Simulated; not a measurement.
# Cs2ZrF6: reading a single point

```yaml
crystal:
  lattice:
    - [3.24667, 5.62339, 0.00000]
    - [-3.24667, 5.62340, 0.00000]
    - [0.00000, 0.00000, 5.07514]
  atoms:
    - { symbol: Zr, position: [0.00000, 0.00000, 0.00000] }
    - { symbol: F, position: [0.16000, 0.68000, 0.19800] }
    - { symbol: F, position: [0.16000, 0.16000, 0.19800] }
    - { symbol: F, position: [0.68000, 0.16000, 0.19800] }
    - { symbol: F, position: [0.84000, 0.32000, 0.80200] }
    - { symbol: F, position: [0.32000, 0.84000, 0.80200] }
    - { symbol: F, position: [0.84000, 0.84000, 0.80200] }
    - { symbol: Cs, position: [0.33330, 0.33340, 0.69200] }
    - { symbol: Cs, position: [0.66670, 0.66660, 0.30800] }
```

Method: PBE, no spin polarisation; PAW, plane waves to 420 eV, 5×5×5 Γ-centred mesh, fermi-dirac occupations (width 0.1 eV), atoms fixed.

(1) What do density and ELF say about some of the short contacts?

(2) How is the charge shared?

(3) Which orbitals make up the band edges?

(4) Is it stable against the elements?

(5) Metal or insulator? Give the gap.

(6) Which atom feels the largest force, and which way?

(7) Is the cell too large or too small?

Origin: a database entry at a rescaled volume.

## Answers

(1) Zr–F at 2.06 Å: least valence density 0.65 e/Å³ and ELF 0.18 there. Cs–F at 3.18 Å: least valence density 0.07 e/Å³ and ELF 0.03 there, a closed-shell (ionic or weak) contact. Both are smooth PAW fields, read partly inside the augmentation spheres.

(2) Bader charges in e: Cs +0.93, Zr +2.76, F -0.77. In the mean Zr gives up most and F takes most.

(3) Within 0.7 eV of the edges, the states project mainly on F p (97 %) below the gap and on Zr d (79 %) and F p (15 %) above it.

(4) -3.39 eV an atom against the elements' usual phases (free molecules for gases, crystals otherwise, with no correction for O₂ or N₂), so it is bound against them; other compounds may still compete. Relaxing would lower it.

(5) The gap is 6.11 eV, direct at the points sampled.

(6) The largest is on F4 (and as large on other atoms): 0.74 eV/Å, components (0.61, 0.35, 0.20). It makes 45° with the line to a nearest neighbour, Zr1 at 2.06 Å, pointing towards it.

(7) The pressure is -1.1 GPa (compression positive), so with the atoms held at these fractions the cell would first shrink. The principal stresses -2.1, -2.1, 0.9 GPa differ, so its shape would change too.

The run behind this (9 atoms in its input) took 68 s of wall time on one thread (processor not recorded). The program was a development build.
